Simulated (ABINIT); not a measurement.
# TePd in ABINIT: convergence with pawecutdg

TePd:

```
CELL_PARAMETERS angstrom
4.15210 0.00000 0.00000
-2.07605 3.59582 0.00000
0.00000 0.00000 5.67190
ATOMIC_POSITIONS crystal
Te 0.66667 0.33333 0.75000
Te 0.33333 0.66667 0.25000
Pd 0.00000 0.00000 0.50000
Pd 0.00000 0.00000 0.00000
```

| Item | Value |
| --- | --- |
| Program | ABINIT 10.8.3 (patched build) |
| Task | single point |
| Functional | PBEsol |
| Potentials or basis | JTH PAW PBE v2.0 |
| Cutoff | 599 eV |
| k mesh | 7 × 7 × 5 |
| Occupations | gaussian, width 0.1 eV |
| Spin | no spin polarisation |

These are the settings of the first run; the series varies pawecutdg, with any setting tied to it.

Hardware: 1 thread of Arm Neoverse V1, on a shared host.

| pawecutdg | energy less the tightest run, at zero smearing (meV/atom) | SCF cycles | CPU time (s) | peak memory (GiB) |
| --- | --- | --- | --- | --- |
| 22 Ha | -0.12 | 24 | 170 | 0.16 |
| 26.4 | -0.15 | 25 | 180 | 0.17 |
| 33 | -0.06 | 25 | 180 | 0.18 |
| 39.6 | -0.08 | 26 | 180 | 0.19 |
| 48.4 | -0.04 | 26 | 180 | 0.21 |
| 59.4 | -0.01 | 26 | 190 | 0.26 |
| 72.6 | 0.00 | 26 | 190 | 0.29 |

Against the tightest run, the energy stays within 1 meV/atom from 22 Ha on. The tightest run that finished is the yardstick and may itself not be fully converged.

 The run has no spin-orbit coupling, so splittings on Te are missing.
